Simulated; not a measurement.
## W3N4: one atom moved along a line

Method: DFT PBEsol, scalar-relativistic, plane waves, PAW. Settings: plane waves to 420 eV, k-mesh 10×10×10 (Γ-centred), Gaussian smearing 0.15 eV. Spin–orbit coupling is left out, which can shift energies with elements as heavy as these. No spin polarisation. Energies are free energies at this smearing, counted from the undisturbed cell; pressure is positive in compression.

Reference structure (relaxed at this level; with this scan's settings it stands at -0.2 GPa; it needn't be the usual structure):

```
CELL_PARAMETERS angstrom
4.17987 0.00000 0.00000
0.00000 4.17987 0.00000
0.00000 0.00000 4.17987
ATOMIC_POSITIONS crystal
W 0.50000 0.50000 0.00000
W 0.00000 0.50000 0.50000
W 0.50000 0.00000 0.50000
N 0.50000 0.50000 0.50000
N 0.50000 0.00000 0.00000
N 0.00000 0.50000 0.00000
N 0.00000 0.00000 0.50000
```

Atom 4 (N) is moved by x along the Cartesian unit vector (0.000, 0.000, 1.000); the cell and all other atoms stay fixed. The cell is metallic on the mesh throughout.

| x (Å) | ΔE (meV/cell) | force along x on the moved atoms (eV/Å) | pressure (GPa) |
| --- | --- | --- | --- |
| -0.1000 | 25.5 | 0.59 | 0.4 |
| -0.0600 | 8.3 | 0.29 | 0.0 |
| -0.0200 | 0.9 | 0.09 | -0.2 |
| 0.0000 | 0.0 | 0.00 | -0.2 |
| 0.0300 | 2.0 | -0.14 | -0.1 |
| 0.0400 | 3.6 | -0.18 | -0.1 |
| 0.0500 | 5.7 | -0.24 | 0.0 |
| 0.0700 | 11.6 | -0.35 | 0.1 |
| 0.0800 | 15.5 | -0.42 | 0.2 |
| 0.0900 | 20.1 | -0.50 | 0.3 |

By symmetry 0.1000 repeats -0.1000, -0.0800 repeats 0.0800, 0.0600 repeats -0.0600, -0.0400 repeats 0.0400, 0.0200 repeats -0.0200 in energy, with the opposite slope along the path.

Timing: 10 of the runs behind this (PBEsol single point; inputs of 7 atoms) took 3.6 to 14 s of wall time each (median 13 s), on 2 threads of Intel Xeon at 2.7 GHz. Launch command: `dft run input.yaml --threads 2 --pin off --max-ram 5120MiB --backend cpu --events-out ev --progress --plain --runs-dir out`. The hosts were shared, and the program was a development build.
